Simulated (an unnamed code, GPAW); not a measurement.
## A script for MgSe (GLLB-SC)

These are simulated results from GPAW 26.7.0, not measurements. The cell began as a database structure and was relaxed with r2SCAN in plane waves (unnamed code). All runs are without spin polarisation.

It is hexagonal, P6_3mc (No. 186); conventional cell a = 4.223 Å, c = 6.813 Å, 26.30 Å³ an atom. Mg has 4 Se at 2.57–2.58 Å; Se has 4 Mg at 2.57–2.58 Å.

GLLB-SC is a model potential. Its fundamental gap is the Kohn-Sham gap plus a derivative discontinuity, which the script evaluates at the band edges among the listed k points. Its total energy isn't variational and serves nothing here.

run.py reads:

```python
import json
from ase import Atoms
from gpaw import GPAW, PW, FermiDirac

atoms = Atoms(['Mg', 'Mg', 'Se', 'Se'],
              cell=[[4.222689, 0.0, -0.0], [-2.111344, 3.656956, 0.0], [-0.0, 0.0, 6.812544]],
              scaled_positions=[[0.666667, 0.333333, 0.498103], [0.333333, 0.666667, 0.998103], [0.666667, 0.333333, 0.876897], [0.333333, 0.666667, 0.376897]],
              pbc=True)
calc = GPAW(mode=PW(400), xc='GLLBSC', kpts={'size': (6, 6, 4), 'gamma': True},
            occupations=FermiDirac(0.02), maxiter=100, legacy_gpaw=True, txt='gpaw.txt')
atoms.calc = calc
res = {'energy': atoms.get_potential_energy(force_consistent=True)}
res['electrons'] = calc.get_number_of_electrons()
res['k'] = calc.get_ibz_k_points().tolist()
res['levels'] = [calc.get_eigenvalues(kpt=i).tolist() for i in range(len(res['k']))]
points = [[0.0, 0.0, 0.0], [0.5, 0.0, 0.0], [0.333333, 0.333333, 0.0], [0.0, 0.0, 0.5], [0.5, 0.0, 0.5], [0.333333, 0.333333, 0.5]]
bands = calc.fixed_density(kpts=points, symmetry='off', nbands=round(res['electrons']) // 2 + 6, convergence={'bands': -2}, txt='bands.txt')
res['points'] = [bands.get_eigenvalues(kpt=i).tolist() for i in range(len(points))]
homo, lumo = bands.get_homo_lumo()
potential = calc.hamiltonian.xc.response.calculate_discontinuity_potential(homo, lumo)
res['discontinuity'] = bands.hamiltonian.xc.response.calculate_discontinuity(potential)
json.dump(res, open('results.json', 'w'))
print('free energy (eV):', round(res['energy'], 5))
```

Command: `python run.py`.

The log gpaw.txt, trimmed of paths, versions and times, then the last line on the terminal. An iter line gives the energy in eV and the logarithms of the changes of orbitals (plane waves alone) and density (c: converged):

```
___ ___ ___ _ _ _
 |   |   |_  | | | |

 | | | | | . | | | |

 |__ |  _|___|_____|  26.7.0
 |___|_|

Input parameters:
  kpts: {gamma: True,
         size: (6, 6, 4)}
  maxiter: 100
  mode: {ecut: 400.0,
         name: pw}
  occupations: {fixmagmom: False,
                name: fermi-dirac,
                width: 0.02}
  xc: GLLBSC

System changes: positions, numbers, cell, pbc, initial_charges, initial_magmoms

Initialize ...

species:
  Mg:
    name:    Magnesium
    Z:       12.0
    valence: 10
    core:    2
    charge:  0.0  # [|e|]
    compensation charges:
      type: gauss
      rc: 0.33  # [Å]
      lmax: 2
    cutoffs:
      filter: 1.86  # [Å]
      core: 0.54  # [Å]
    projectors
    | kind |    occ | energy [eV] | rcut [Å] |

    |------|--------|-------------|----------|

    |   2s |  2.000 |     -81.998 |    1.090 |

    |   3s |  2.000 |      -6.877 |    1.090 |

    |   2p |  6.000 |     -48.239 |    1.085 |

    |   3p |  0.000 |      -3.605 |    1.085 |

    |    d |        |       0.000 |    1.037 |

    Using partial waves for Mg as LCAO basis

  Se:
    name:    Selenium
    Z:       34.0
    valence: 6
    core:    28
    charge:  0.0  # [|e|]
    compensation charges:
      type: gauss
      rc: 0.27  # [Å]
      lmax: 2
    cutoffs:
      filter: 1.77  # [Å]
      core: 2.61  # [Å]
    projectors
    | kind |    occ | energy [eV] | rcut [Å] |

    |------|--------|-------------|----------|

    |   4s |  2.000 |     -19.929 |    0.847 |

    |   4p |  4.000 |      -9.440 |    1.005 |

    |    s |        |       7.282 |    0.847 |

    |    p |        |      17.771 |    1.005 |

    |    d |        |       0.000 |    0.847 |

    Using partial waves for Se as LCAO basis

Reference energy: -142989.761398  # eV

Spin-paired calculation

Convergence criteria:
 Maximum [total energy] change in last 3 cyles: 0.0005 eV / valence electron
 Maximum integral of absolute [dens]ity change: 0.0001 electrons / valence electron
 Maximum integral of absolute [eigenst]ate change: 4e-08 eV^2 / valence electron
 Maximum number of scf [iter]ations: 100
 (Square brackets indicate name in SCF output, whereas a 'c' in
 the SCF output indicates the quantity has converged.)

Symmetries present (total): 1

  ( 1  0  0)
  ( 0  1  0)
  ( 0  0  1)

144 k-points: 6 x 6 x 4 Monkhorst-Pack grid + [1/12,1/12,1/8]
76 k-points in the irreducible part of the Brillouin zone
       k-points in crystal coordinates                weights
   0:     0.00000000    0.00000000    0.00000000          1/144
   1:     0.00000000    0.00000000    0.25000000          2/144
   2:     0.00000000    0.00000000    0.50000000          1/144
   3:     0.00000000    0.16666667   -0.25000000          2/144
   4:     0.00000000    0.16666667    0.00000000          2/144
   5:     0.00000000    0.16666667    0.25000000          2/144
   6:     0.00000000    0.16666667    0.50000000          2/144
   7:     0.00000000    0.33333333   -0.25000000          2/144
   8:     0.00000000    0.33333333    0.00000000          2/144
   9:     0.00000000    0.33333333    0.25000000          2/144
          ...
  75:     0.50000000    0.50000000    0.50000000          1/144

Wave functions: Plane wave expansion
  Cutoff energy: 400.000 eV
  Number of coefficients (min, max): 1882, 1930
  Pulay-stress correction: 0.000000 eV/Ang^3 (de/decut=0.000000)
  Using FFTW library
  ScaLapack parameters: grid=1x1, blocksize=None
  Wavefunction extrapolation:
    Improved wavefunction reuse through dual PAW basis

Occupation numbers: Fermi-Dirac:
  width: 0.0200  # eV

Eigensolver
   Davidson(niter=2)

Densities:
  Coarse grid: 20*20*32 grid
  Fine grid: 40*40*64 grid
  Total Charge: 0.000000

Density mixing:
  Method: separate
  Backend: msr1
  Linear mixing parameter: 0.05
  old densities: 10
  Width of damping distribution: 1.1
  Damping of long wavelength oscillations: 20

Hamiltonian:
  XC and Coulomb potentials evaluated on a 40*40*64 grid
  Using the GLLBSC Exchange-Correlation functional
  External potential:
    NoExternalPotential

XC parameters: GLLBSC functional being used consists of
  -----------------------------------------------------------------------
  | Weight | Module     | Description                                   |

  -----------------------------------------------------------------------
  |  1.000 | SCREENING  | GGA_X_PBE_SOL with 2 nearest neighbor stencil |

  |  1.000 | RESPONSE   | eps=0.0500 eV                                 |

  |  1.000 | XC         | GGA_C_PBE_SOL with 2 nearest neighbor stencil |

  -----------------------------------------------------------------------

Total number of cores used: 1

Number of atoms: 4
Number of atomic orbitals: 24
Number of bands in calculation: 24
Number of valence electrons: 32
Bands to converge: occupied

... initialized

Initializing position-dependent things.

Density initialized from atomic densities
Creating initial wave functions:
  24 bands from LCAO basis set
Positions:
   0 Mg     2.111347    1.218984    3.393349    ( 0.0000,  0.0000,  0.0000)
   1 Mg    -0.000002    2.437972    6.799621    ( 0.0000,  0.0000,  0.0000)
   2 Se     2.111347    1.218984    5.973899    ( 0.0000,  0.0000,  0.0000)
   3 Se    -0.000002    2.437972    2.567627    ( 0.0000,  0.0000,  0.0000)

Unit cell:
           periodic     x           y           z      points  spacing
  1. axis:    yes    4.222689    0.000000   -0.000000    20     0.1828
  2. axis:    yes   -2.111344    3.656956    0.000000    20     0.1828
  3. axis:    yes   -0.000000    0.000000    6.812544    32     0.2129

  Lengths:   4.222689   4.222689   6.812544
  Angles:   90.000000  90.000000 119.999994

Effective grid spacing dv^(1/3) = 0.2018

iter:   1   -17.916759
iter:   2   -19.771242   -0.87  -1.14
iter:   3   -20.275308   -1.81  -1.01
iter:   4   -19.469987   -2.35  -0.98
iter:   5   -18.077428   -2.20  -1.04
iter:   6   -16.828808   -1.98  -1.24
iter:   7   -16.168783   -1.80  -1.51
iter:   8   -15.923250   -3.37  -1.43
iter:   9   -15.841676   -2.36  -1.30
iter:  10   -16.004696   -2.77  -1.69
iter:  11   -16.085108   -3.42  -2.22
iter:  12   -16.068541   -4.62  -3.27
iter:  13   -16.056762   -5.90  -3.69
iter:  14   -16.055330c  -6.66  -4.22c
iter:  15   -16.057100c  -7.30  -4.34c
iter:  16   -16.056880c  -8.14c -5.31c

Converged after 16 iterations.

Energy contributions relative to reference atoms: (reference = -142989.761398)

Kinetic:        +68.958979
Potential:      -62.510349
External:        +0.000000
XC:             -22.714512
Entropy (-ST):   -0.000000
Local:           +0.209003
SIC:             +0.000000
--------------------------
Free energy:    -16.056880
Extrapolated:   -16.056880

GLLBSC response reference energy: 0.53939 eV (from HOMO)

Showing only first 2 kpts
 Kpt  Band  Eigenvalues  Occupancy
  0    14      0.47571    2.00000
  0    15      0.53938    2.00000
  0    16      3.92777    0.00000
  0    17      5.18229    0.00000

  1    14      0.41133    2.00000
  1    15      0.41133    2.00000
  1    16      4.60832    0.00000
  1    17      5.30419    0.00000

Fermi level: 2.58408

Gap: 3.388 eV
Transition (v -> c):
  (s=0, k=0, n=15, [0.00, 0.00, 0.00]) -> (s=0, k=0, n=16, [0.00, 0.00, 0.00])
No difference between direct/indirect transitions

free energy (eV): -16.05688
```

The gap in the log is over the mesh alone; results.json adds the listed points. GLLB-SC gives a gap of 5.00 eV (3.388 eV Kohn-Sham over the listed points plus 1.607 eV discontinuity). On the same cell, plane-wave PBE (unnamed code, 12×12×4 k points and the special points) gives a gap of 2.66 eV and r2SCAN a gap of 3.35 eV; on shared hosts these took about 18 and 42 core-seconds on the 4-atom cell. Semilocal gaps usually lie below measured ones.

Spin-orbit coupling is left out.
